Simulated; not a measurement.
## ZrS: energy along a strain

ZrS, Fm-3m, a = 5.250 Å (as given, not relaxed at this level: -6.5 GPa). The structure is a COD entry; whether it is the stable form wasn't checked. The program: PBEsol, PAW, 420 eV, Γ-centred 16×16×16 mesh on 2 atoms, Gaussian smearing 0.15 eV; no spin polarisation. Cell vectors (Å): 0.000 2.625 2.625; 2.625 0.000 2.625; 2.625 2.625 0.000. The cell is strained by x per cent times the pattern (1 -1 0 0 0 0) in the order xx yy zz yz xz xy (engineering shears), with fractional coordinates held. y is the free energy over the start, V0 = 18.088 Å³/atom. Symmetry makes y even in x.

```tsv
x (%)	y (meV/atom)
-6.00	97.74
-3.00	?
0.00	0.00
0.75	1.44
1.50	5.83
2.25	13.25
3.75	37.37
4.50	54.10
5.25	74.12
```

Question: Fit y = c2 x² + c4 x⁴ to the other rows, get the stiffness along the pattern, and predict the missing energy.

Answer: Least squares on the rows shown. y = 2.6138 x² + 0.0028005 x⁴. The clamped-ion stiffness p·C·p = 2 × 26.14 eV × 160.2 / 18.088 Å³ = 463 GPa (second derivative at the start, which stands under stress). At x = -3.00 the fit asked for gives 23.75 meV/atom. The run gave 23.76 meV/atom, so the fit is 0.01 meV/atom too low, within the rms miss on the fitted rows (0.05 meV/atom).

The energy rises almost quadratically, with a small positive quartic term, so the lattice resists this shear and stiffens slightly at larger amplitude. In rocksalt the nearest Zr-S contacts lie along the cube axes, so the strain lengthens one set and shortens another at first order. The resistance therefore probably comes mainly from short-range repulsion and Zr d-S p σ overlap. The odd anharmonic terms of the stretched and compressed axes cancel, leaving the quartic term as the first correction.

Although the ions are clamped, the stiffness should also hold for relaxed ions: every atom stays on an inversion centre under this strain, so no linear internal displacement is allowed. For a cubic crystal the pattern gives 2(C11 - C12), so 463 GPa is neither a Young's modulus nor the tetragonal shear constant itself, which is a quarter of it. The positive curvature shows resistance to this one homogeneous distortion, but leaves C44 and the finite-wavevector phonons untested.

Time and hardware: 9 of the runs behind this (PBEsol single point; inputs of 2 atoms) took 6 to 32 s of wall time each (median 25 s), on one thread of Arm Neoverse V1. Launch command: `dft run input.yaml --threads 1 --pin off --max-ram 2560MiB --backend cpu --events-out ev --progress --plain --runs-dir out`. The hosts were shared, so the times are rough. The program was a development build.
